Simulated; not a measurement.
MgSiH6O6: ¹⁷O NMR of the central transition

Cell: a Materials Project structure (computed, not necessarily an observed phase), atoms as given.

Space group P2_1 (No. 4); a = 5.1413, b = 5.2367, c = 7.3901 Å, β = 90.09°.

```csv
site,Wyckoff,site symmetry,x,y,z
Mg,2a,1,0.2525,0.9996,0.2490
Si,2a,1,0.7487,0.4982,0.2494
H5,2a,1,0.5103,0.6350,0.4925
H7,2a,1,0.0064,0.8803,0.9895
H9,2a,1,0.7251,0.0515,0.2323
H11,2a,1,0.1894,0.4623,0.2836
H13,2a,1,0.0897,0.3159,0.5595
H15,2a,1,0.5662,0.1545,0.9512
O17,2a,1,0.6260,0.4852,0.4787
O19,2a,1,0.1288,0.0253,0.9794
O21,2a,1,0.0911,0.3023,0.6943
O23,2a,1,0.5461,0.1577,0.8171
O25,2a,1,0.0497,0.3386,0.3156
O27,2a,1,0.6021,0.1926,0.1985
```

One atom of each set is listed.

Computed with an electronic-structure code: DFT, r2SCAN, plane waves and PAW, scalar-relativistic, 500 eV cutoff, Γ-centred 5×4×3 k-points, Fermi–Dirac smearing 0.02 eV.

¹⁷O has I = 5/2 and Q = -25.58 mb (Pyykkö 2018); at 11.7 T its Larmor frequency is ν₀ = 67.6 MHz. Only the quadrupole interaction is simulated: positions count from each site's isotropic chemical shift, and J coupling is left out, as are shift anisotropy and dipolar coupling, which fast spinning averages.

Q: Give C_Q, η, the quadrupolar product P_Q = |C_Q|(1 + η²/3)^½, the second-order isotropic shift and the breadth of the pattern (fast magic-angle spinning) for each O site.

A: 

```tsv
site	first shell	C_Q (MHz)	η	P_Q (MHz)	δ_QIS (ppm)	breadth (kHz)
O17	1 H at 0.99 Å, 1 Si at 1.81 Å, 1 Mg at 2.11 Å; also 1 H at 1.97 Å	-7.07	0.94	8.04	-84.9	12.7
O19	1 H at 0.99 Å, 1 Si at 1.81 Å, 1 Mg at 2.09 Å; also 1 H at 2.00 Å	-7.02	0.90	7.92	-82.5	12.4
O21	1 H at 1.00 Å, 1 Si at 1.84 Å, 1 Mg at 2.09 Å; also 1 H at 1.70 Å	-6.30	0.87	7.04	-65.1	9.88
O23	1 H at 1.00 Å, 1 Si at 1.80 Å, 1 Mg at 2.13 Å; also 1 H at 1.86 Å	-6.56	0.89	7.38	-71.6	10.8
O25	1 H at 1.00 Å, 1 Si at 1.83 Å, 1 Mg at 2.12 Å; also 1 H at 1.82 Å	-6.51	0.82	7.20	-68.2	10.4
O27	1 H at 1.00 Å, 1 Si at 1.81 Å, 1 Mg at 2.10 Å; also 1 H at 1.85 Å	-5.84	0.98	6.70	-59.1	8.77
```

δ_QIS = −(ν_Q²/30ν₀²)[I(I+1) − 3/4](1 + η²/3) × 10⁶ ppm with ν_Q = 3|C_Q|/[2I(2I−1)]; it falls as 1/B₀² in ppm, and the breadth as 1/B₀ in kHz.

The broadest static pattern spans 43 kHz. The table holds for spinning faster than that; slower spinning leaves sidebands.

At this cell the r2SCAN pressure is -6 GPa, so with r2SCAN the cell would shrink if it were relaxed. The entry's cell may itself be off. The largest force is 0.6 eV/Å, so the atoms aren't at the calculated equilibrium and relaxing them would move these values.

A run of the calculation behind this (28 atoms in its input) took 2.3 min (wall time) on one thread of Arm Neoverse V1. The command was `dft run input.yaml --threads 1 --pin off --max-ram 2560MiB --backend cpu --events-out ev --progress --plain --runs-dir out`. The host was shared, and the program was a development build.
